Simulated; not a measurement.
Li3ClO:

```
CELL_PARAMETERS angstrom
3.90834 0.00000 0.00000
0.00000 3.90834 0.00000
0.00000 0.00000 3.90834
ATOMIC_POSITIONS crystal
Cl 0.00000 0.00000 0.00000
O 0.50000 0.50000 0.50000
Li 0.50000 0.50000 0.00000
Li 0.50000 0.00000 0.50000
Li 0.00000 0.50000 0.50000
```

The cell comes from a database or a generator and needn't be the stable form of this composition.

Base run:

```yaml
Program: an electronic-structure code
Functional: PBE0
Potentials_or_basis: built-in PAW
Cutoff: 420 eV
Density_cutoff: 1680 eV
k_mesh: 6 × 6 × 6
Occupations: fermi-dirac, width 0.05 eV
Spin: no spin polarisation
```

Its results: band gap on the k mesh 7.00 eV, indirect (least direct gap 7.10 eV).

Question: After a change of settings the same cell gave: band gap on the k mesh 6.28 eV, indirect (least direct gap 6.37 eV). Which change was it?
A. functional from PBE0 to HSE06
B. functional from PBE0 to PBEsol; occupations from fermi-dirac, width 0.05 eV to fixed; potential files from those of the base run to others of the same set
C. functional from PBE0 to LDA; occupations from fermi-dirac, width 0.05 eV to fixed; potential files from those of the base run to others of the same set
D. functional from PBE0 to r2SCAN; cutoff from 420 eV to 500 eV; density cutoff from 1680 eV to 2000 eV; occupations from fermi-dirac, width 0.05 eV to fixed; potential files from those of the base run to others of the same set

Answer: A.

Not every run made on this cell is shown here.

Run times: 9 timed runs behind this (inputs of 5 atoms) took 0.71 to 51 s of wall time each (median 4 s), on 1 to 2 threads of AMD EPYC 7R13 (Zen 3) or Intel Xeon at 2.3 GHz, plus one NVIDIA H100 GPU for 3 of the runs. The hosts were shared, so the times are rough. The program was a development build.
